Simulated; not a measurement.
## Relaxing TiPt

Theory: DFT r2SCAN, scalar-relativistic, plane waves, PAW. Run with 500 eV cutoff, 14×14×14 k-mesh, Gaussian smearing of 0.10 eV, no spin polarisation.

What was changed in TiNi: Ni → Pt on all its sites, cell and atoms relaxed.

Spin–orbit coupling is left out, which can shift energies with elements as heavy as these.

Command:

```bash
dft run input.yaml --threads 1 --pin off --max-ram 2560MiB --backend cpu --events-out ev --progress --plain --runs-dir out
```

Input:

```yaml
crystal:
  lattice:
    - [3.1565667211, 0.0, 0.0]
    - [0.0, 3.1565667211, 0.0]
    - [0.0, 0.0, 3.1565667211]
  atoms:
    - { symbol: Ti, position: [0.5, 0.5, 0.5] }
    - { symbol: Pt, position: [0.0, 0.0, 0.0] }
basis:
  ecutwfc: 500
kpoints:
  mp_grid: { grid: [14, 14, 14] }
hamiltonian:
  xc: r2scan
scf:
  occupations: { method: gaussian, width: 0.1 }
output:
  forces: true
  stress: true
  eigenvalues: true
relax:
  adjacent_minimum: "off"
  f_tol: 0.01
  max_steps: 60
  cell: { stress_tol: 0.1 }
```

F is the free energy. Steps run on the plane waves of an earlier cell, but the last one, and at times one on the way, on a freshly chosen basis, so a repeated geometry can differ a little in energy.

Steps:

| step | F − F(1) (eV) | largest force component (eV/Å) | V (Å³/atom) | P (GPa) |
| --- | --- | --- | --- | --- |
| 1 | 0.0000 | 0.000 | 15.726 | 0.83 |
| 2 | 0.0005 | 0.000 | 15.883 | -1.14 |
| 3 | -0.0003 | 0.000 | 15.792 | -0.01 |
| 4 | -0.0003 | 0.000 | 15.792 | -0.01 |

Relaxed structure:

```xyz
2
Lattice="3.1610 0.0000 0.0000 0.0000 3.1610 0.0000 0.0000 0.0000 3.1610" Properties=species:S:1:pos:R:3 pbc="T T T"
Ti    1.5805    1.5805    1.5805
Pt    0.0000    0.0000    0.0000
```

It takes space group Pm-3m (No. 221, cubic). The conventional cell has a = 3.161 Å, b = 3.161 Å, c = 3.161 Å, α = 90.00°, β = 90.00°, γ = 90.00°. Around Ti (site symmetry m-3m) lie 8 Pt at 2.74 Å. Around Pt (site symmetry m-3m) lie 8 Ti at 2.74 Å.

The run converged. Time: 25 s on 1 thread of Intel(R) Xeon(R) Platinum 8488C (Sapphire Rapids) (shared host), peak memory 0.52 GiB.